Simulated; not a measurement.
An 8-atom cell of Li₂O₂ (P6_3/mmc) from a materials database, relaxed with r2SCAN in a PAW code: it is hexagonal, P6_3/mmc (No. 194); conventional cell a = 3.112 Å, c = 7.595 Å, 7.96 Å³ an atom. Around Li lie 6 O at 2.12 Å; around Li lie 6 O at 1.95 Å; around O lie 1 O at 1.53 Å and 6 Li at 1.95–2.12 Å. The primitive cell holds 8 atoms in 63.70 Å³. Calculated for a static, non-magnetic cell.

Computed values: HSE06 (6×6×2) gives a least gap of 4.44 eV, with the direct gap within 0.05 eV of it. PBEsol's static dielectric constant, on its own cell and averaged over directions, is 9.4.

(1) What is the density?

(2) At what wavelength does absorption set in by HSE06, excitons left aside?

(3) As a gate dielectric 4 nm thick, what equivalent oxide thickness and capacitance would it have, with 3.9 for amorphous SiO₂?

Answers

(1) The cell holds 4 Li, 4 O: M = 4×6.940 + 4×15.999 = 91.76 u in V = 63.70 Å³. ρ = 1.66054 × M/V = 1.66054 × 91.76/63.70 = 2.392 g/cm³, for the static r2SCAN lattice.

(2) λ = 1239.84 eV nm/E: 279 nm for the least gap. That lies in the ultraviolet, so by this gap the crystal is transparent to visible light.

(3) EOT = t × 3.9/κ = 4 × 3.9/9.4 = 1.66 nm; C/A = ε₀κ/t = 8.854 × 9.4/4 = 20.8 fF/µm². This takes the ideal crystal's mean κ, without interface layers; the tensor is anisotropic (7.8, 7.8, 12.5), so an oriented film differs.

The meshes of the hybrids are coarse, so their gaps aren't converged to the digits shown.

Time and hardware: 7 timed runs behind this needed 1.3 to 50 s of wall time each (median 11 s), on 4 threads of Intel Xeon Platinum 8488C (Sapphire Rapids). Of these: PBE band structure (8 atoms), 1.8 s; PBEsol relaxation (8 atoms), 10 s; PBE relaxation (8 atoms), 11 s; r2SCAN relaxation (8 atoms), 16 s; HSE06 single point (8 atoms), 23 s; PBEsol phonon run, 50 s. This isn't a like-for-like benchmark. The hosts were shared, so the times are rough. The program was a development build.
